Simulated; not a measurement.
## CsAu: the effect of functional

CsAu:

```
CELL_PARAMETERS angstrom
4.20045 0.00000 0.00000
0.00000 4.20045 0.00000
0.00000 0.00000 4.20045
ATOMIC_POSITIONS crystal
Au 0.00000 0.00000 0.00000
Cs 0.50000 0.50000 0.50000
```

The cell isn't the ideal one: volume scaled by 0.96.

Alike in all runs:

```yaml
Program: an electronic-structure code
Task: single point
Potentials_or_basis: all-electron LAPW, scalar-relativistic
Cutoff: 127 eV (chosen from the basis error)
Basis_error_allowed: 0.001 eV/atom
k_mesh: 6 × 6 × 6
Occupations: fermi-dirac, width 0.05 eV
Spin: no spin polarisation
```

Task: One run gave: gap on the mesh 1.25 eV; pressure 0.8 GPa. Which functional did it use?
A. r2SCAN
B. LDA
C. PBEsol

Result: A.

```csv
functional,gap on the mesh (eV),pressure (GPa)
LDA,0.84,-1.8
PBEsol,0.83,-0.4
r2SCAN,1.25,0.8
```

Caveats: spin-orbit coupling is left out, which moves the levels of the heavy elements.

A k mesh can miss the band edges.

Time and hardware: 3 timed runs behind this (inputs of 2 atoms) needed 3.8 to 5.2 s of wall time each, on one thread of Intel Xeon 6975P-C (Granite Rapids). The hosts were shared, so the times are rough. The program was a development build.
